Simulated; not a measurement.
**Ti: equation of state with r2SCAN**

Crystal: Ti.

```
Ti
1.0
     0.00000    2.03000    2.03000
     2.03000    0.00000    2.03000
     2.03000    2.03000    0.00000
Ti
1
Direct
  0.00000 0.00000 0.00000
```

This isn't the form of Ti at room conditions, which is hcp.

* Program: an electronic-structure code
* Task: equation of state
* Functional: r2SCAN
* Potentials or basis: all-electron LAPW, scalar-relativistic
* Basis error allowed: 0.001 eV/atom
* k mesh: 11 × 11 × 11
* Occupations: fermi-dirac, width 0.05 eV
* Spin: no spin polarisation

| Quantity | Value |
| --- | --- |
| Equilibrium volume | 17.35 Å³/atom |
| Bulk modulus | 110 GPa |
| Pressure derivative of the bulk modulus | 3.1 |

Energy against volume, from the lowest point:
```csv
volume (Å³/atom),energy (meV/atom)
15.727,59.77
16.062,36.66
16.396,19.56
16.731,8.03
17.065,1.64
17.400,0.00
17.735,2.76
```

All runs of the series together: 33 s on 1 thread of AMD EPYC 7R43 64-Core Processor (Zen 3) (shared host).

Zero-point motion and thermal expansion aren't in these numbers.
